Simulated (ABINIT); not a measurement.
Wanted: the native input for an ABINIT 10.8.3 (patched build) run.

* Task: single point
* Functional: PBEsol
* Potentials or basis: PseudoDojo NC SR PBEsol v0.4.1 standard
* Cutoff: 1143 eV
* k mesh: 10 × 10 × 8
* Occupations: fermi-dirac, width 0.05 eV
* Spin: no spin polarisation

Crystal: TiO.

```
Ti O
1.0
     3.03100    0.00000    0.00000
    -1.51550    2.62492    0.00000
     0.00000    0.00000    3.23770
Ti O
1 1
Direct
  0.66667 0.33333 0.00000
  0.00000 0.00000 0.50000
```

These files were run (other wordings do the same):

run.abi

```
# Pseudopotentials
pp_dirpath "./"
pseudos "Ti.upf, O.upf"

# Structure
acell 5.7277598837 5.7277598838 6.1183662737
rprim
     1.0000000000     0.0000000000     0.0000000000
    -0.5000000000     0.8660254038     0.0000000000
     0.0000000000     0.0000000000     1.0000000000
ntypat 2
znucl 22 8
natom 2
typat 1 2
xred
     0.6666666667     0.3333333333     0.0000000000
     0.0000000000     0.0000000000     0.5000000000

# Plane-wave basis
ecut 1142.878222 eV

# k points
kptopt 1
ngkpt 10 10 8
nshiftk 1
shiftk 0.0 0.0 0.0

# Exchange and correlation
ixc -116133

# Bands and occupations
nband 13
occopt 3
tsmear 0.05 eV

# SCF cycle
nstep 100
tolvrs 1.0e-10

# Output
iomode 3
prtwf 0
prteig 0
prtebands 0
prtden 1
prtvha 1
prtvclmb 1
prtpot 1
prtelf 1
```

Potentials or basis: PseudoDojo NC SR PBEsol v0.4.1 standard.

Launch:

```sh
$ abinit run.abi > log 2>&1
```

Results of the run:

| Item | Value |
| --- | --- |
| Pressure | -40.6 GPa |
| Band gap on the k mesh | none (metal or under the smearing width) |
| Valence electrons inside the program's atomic spheres | Ti 9.41; O 6.02 |

Caveat: the pressure on the cell as given is tens of GPa; semilocal functionals often make such compounds metallic where correlation or magnetic order opens a gap, which also shifts bond lengths.

Wall time 62 s on 1 thread of Arm Neoverse V2, on a shared host, peak memory 0.09 GiB.
